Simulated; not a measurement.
Crystal: LuAs.

```
CELL_PARAMETERS angstrom
0.00000 2.83819 2.83819
2.83819 0.00000 2.83819
2.83819 2.83819 0.00000
ATOMIC_POSITIONS crystal
Lu 0.50000 0.50000 0.50000
As 0.00000 0.00000 0.00000
```

The cell is a database's computed one.

Base run:

* Program: an electronic-structure code
* Functional: LDA
* Potentials or basis: built-in PAW
* Cutoff: 420 eV
* Density cutoff: 1680 eV
* k mesh: 6 × 6 × 6
* Occupations: fermi-dirac, width 0.05 eV
* Spin: spin-orbit coupling, no magnetisation

Its results: band gap on the k mesh none (metal or under the smearing width); pressure -5.8 GPa.

The run is repeated on the same cell with these changes: functional from LDA to PBEsol. What comes out?

Band gap on the k mesh none (metal or under the smearing width); pressure -3.1 GPa.

PBEsol binds less tightly than LDA, so the same cell stands under more pressure.

Caveats: the PAW data sets come from PBE, with cores solved anew for the run's functional, which leaves a small shift of forces and pressure.

Not every run made on this cell is shown here.

Wall time of the runs with 2 atoms in the input: LDA band structure with spin-orbit coupling, 22 s; PBEsol band structure with spin-orbit coupling, 37 s. They ran on 2 threads of Arm Neoverse V1. Each time covers all that its run computed. The hosts were shared, and the program was a development build.
